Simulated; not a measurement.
Crystal: Zn.

```
CELL_PARAMETERS angstrom
-1.56904 1.56904 1.56904
1.56904 -1.56904 1.56904
1.56904 1.56904 -1.56904
ATOMIC_POSITIONS crystal
Zn 0.00000 0.00000 0.00000
```

This isn't the form of Zn at room conditions, which is hcp.

* Program: an electronic-structure code
* Task: relaxation of cell and atoms
* Functional: HF
* Potentials or basis: built-in PAW
* Cutoff: 420 eV (not typed: the program's choice for these potentials)
* k mesh: 6 × 6 × 6
* Occupations: fermi-dirac, width 0.05 eV
* Spin: no spin polarisation

At the start: volume 15.45 Å³/atom.

Problem. How do energy, volume and symmetry change on relaxing?

Solution. It ends after 7 steps and the volume is 18.35 Å³/atom (+18.7 %); space group Im-3m (No. 229, to 0.05 Å).

Step by step:
```tsv
step	energy change (eV)	largest force (eV/Å)	volume (Å³)
1	0.0000	0.0000	15.45
2	-0.0844	0.0000	17.56
3	-0.0886	0.0000	18.17
4	-0.0885	0.0000	18.39
5	-0.0958	0.0000	18.39
6	-0.0959	0.0000	18.35
7	-0.0959	0.0000	18.35
```

Final structure:
```yaml
crystal:
  lattice:
    - [-1.66150, 1.66150, 1.66150]
    - [1.66150, -1.66150, 1.66150]
    - [1.66150, 1.66150, -1.66150]
  atoms:
    - { symbol: Zn, position: [0.00000, 0.00000, 0.00000] }
```

Caveat: the k mesh is coarse (spacing up to 0.47 Å⁻¹), so the values aren't converged, least of all with exact exchange; the volume moved by over 15 %; the plane-wave basis is chosen anew once the cell has moved, so the energies of steps on either side of that aren't comparable; the pressure holds a Pulay correction of +0.4 GPa for the finite cutoff; the PAW data sets come from PBE, with cores solved anew for the run's functional, which leaves a small shift of forces and pressure.

A run of the HF cell relaxation behind this took 50 s of wall time on 2 threads of Intel Xeon Platinum 8223CL (Skylake/Cascade Lake), with a peak memory of 0.66 GiB. Command: `dft run input.yaml --threads 2 --pin off --max-ram 5632MiB --backend cpu --events-out ev --progress --plain --runs-dir out`. The host was shared, and the program was a development build.
